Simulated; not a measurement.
# Calculated with an electronic-structure code: AlBiO$_{3}$, single run

Input:

```yaml
crystal:
  lattice:
    - [2.690899, 4.660769, 0.0]
    - [-2.690899, 4.660769, 0.0]
    - [0.0, -3.107179, 4.469714]
  atoms:
    - { symbol: Bi, position: [0.0, 0.0, 0.0] }
    - { symbol: Bi, position: [0.5, 0.5, 0.5] }
    - { symbol: O, position: [0.4907, 0.4354, 0.8743] }
    - { symbol: O, position: [0.9482, 0.4907, 0.8743] }
    - { symbol: O, position: [0.4354, 0.9482, 0.8743] }
    - { symbol: O, position: [0.4482, 0.9354, 0.3743] }
    - { symbol: O, position: [0.9354, 0.9907, 0.3743] }
    - { symbol: O, position: [0.9907, 0.4482, 0.3743] }
    - { symbol: Al, position: [0.2222, 0.2222, 0.6666] }
    - { symbol: Al, position: [0.7222, 0.7222, 0.1666] }
  symmetry: { tolerance: 0.0003 }
kpoints:
  mp_grid: { grid: [4, 4, 4], shift: [0, 0, 0] }
magnetization:
  spin_polarized: false
scf:
  occupations: { method: fermi_dirac }
  algorithm: density_mixing
  mixing: { algorithm: msr1, beta: 0.2 }
hamiltonian:
  pseudopotentials: { kind: paw }
  xc: pbe
basis:
  ecutwfc: 420
output:
  forces: true
  stress: true
  eigenvalues: true
```

The command:

```bash
dft run input.yaml --threads 1 --pin off --max-ram 2560MiB --backend cpu --events-out ev --progress --plain --runs-dir out
```

Origin of the cell: a database entry, scaled a little.

The smearing width isn't typed, so it takes its default of 0.1 eV.

Output (shortened):

```
Warning: crystal.lattice misses the space group found at crystal.symmetry.tolerance 3.0e-4 in a digit that the deck types, which is why this is a warning: making the lattice exact moves one o […]
Pseudopotentials: kind: paw
Pseudopotential: Bi, paw, valence charge 15, recommended cutoff 420 eV (normal), Bi.paw
Pseudopotential: O, paw, valence charge 6, recommended cutoff 420 eV (normal), O.paw
Pseudopotential: Al, paw, valence charge 3, recommended cutoff 420 eV (normal), Al.paw
Functional definition: PBE
  exchange = pbe_x(kappa = kappa, mu = beta*pi^2/3)
  correlation = pbe_c(beta = beta)
Crystal: 10 atoms, lattice volume = 112.115 Å³
Basis set: ecut = 420 eV, 2151 PW (Γ), exchange–correlation on 72×72×80 points (8 copies of the dense FFT grid, shifted against one another)
Bands: 46, of which v1, the nominal top of the filled ones, is band 36 counted from 1 (35 counted from 0)
Symmetry: 6 space group operations
[… 8 lines left out …]
Initial density: superposition of atomic densities (neutral atoms: chi_scale 0, normalization atom), corrected by the library's trained network
Functional: x = pbe(κ = 0.804, μ = 0.219515), c = pbe(β = 0.066725)
SCF iter   1: F=—  HF=-29278.264153 eV  Δρ=1.30e-3  dr2=4.26e-4  defer=1
SCF iter   2: F=—  HF=-29278.263558 eV  Δρ=1.02e-3  dr2=2.55e-4  defer=1
SCF iter   3: F=—  HF=-29278.264226 eV  Δρ=6.46e-4  dr2=1.02e-4
SCF iter   4: F=—  HF=-29278.264665 eV  Δρ=8.66e-5  dr2=5.32e-6
SCF iter   5: F=—  HF=-29278.264645 eV  Δρ=5.74e-5  dr2=2.55e-6
SCF iter   6: F=—  HF=-29278.264645 eV  Δρ=2.37e-5  dr2=4.99e-7
SCF iter   7: F=—  HF=-29278.264645 eV  Δρ=1.45e-5  dr2=1.98e-7
SCF iter   8: F=-29278.264645 eV  HF=-29278.264645 eV  Δρ=8.36e-6  dr2=6.57e-8
SCF 1 converged in 8 iterations: F = -29278.264645 eV  dr2 = 6.57e-8
SCF converged after 8 iterations
Free energy (F): -29278.264645 eV
Harris-Foulkes:  -29278.264645 eV  (|F-HF|=5.72e-8)
Internal energy: -29278.264644 eV  (E = F + TS)
E sigma→0 (E₀):  -29278.264644 eV
Entropy (-TS):   -0.000000 eV (-0.000 meV/atom)
Fermi energy:    12.101417 eV
--- Per-component energies (eV) ---
  E_band       = -14.131289
  E_kinetic    = 1721.605811
  E_local      = -4338.152889  (includes V_loc(G=0)·N_el)
  E_nonlocal   = 1435.482669
  E_hartree    = 1443.909410
  E_xc         = -834.865299
  E_vxc        = -924.587758  (∫ρ·V_xc dr)
  E_paw        = -23210.706026  (= ΣΔE_a)
  E_vpaw       = -796.311197  (= ΣTr[D̂ρ^β])
  E_aug_tail   = 0.014148  (compensation charges beyond the density's cutoff)
  E_ewald      = -5495.552468
  E_smearing   = -0.000000  (= −TS)
  Σ components = -29278.264645   (vs F -29278.264645, Δ=0.00e0)
--- Forces (eV/Å), atoms counted from 1 ---
  atom   1  Bi    -0.000000    -0.000000    -0.526713
  atom   2  Bi     0.000000    -0.000000    -0.526713
  atom   3  O      0.044764     0.097591     0.240823
  atom   4  O     -0.106898    -0.010028     0.240823
  atom   5  O      0.062134    -0.087563     0.240823
  atom   6  O     -0.062134    -0.087563     0.240823
  atom   7  O     -0.044764     0.097591     0.240823
  atom   8  O      0.106898    -0.010028     0.240823
  atom   9  Al     0.000000    -0.000000    -0.195799
  atom  10  Al     0.000000    -0.000000    -0.195799
  max |Σ_I F_I| component: 8.61e-5 eV/Å
--- Stress (GPa, compression-positive) ---
        5.275458       0.000000       0.000000
        0.000000       5.275458       0.000000
        0.000000       0.000000       7.070830
  P = ⅓ Tr σ = 5.8739 GPa (58.739 kbar)
```

Caveats: no spin-orbit coupling, though heavy elements are present.

It ran for 6.5 s on 1 thread of Arm Neoverse V1, on a shared host, peak memory 0.34 GiB, from the program's own first density.
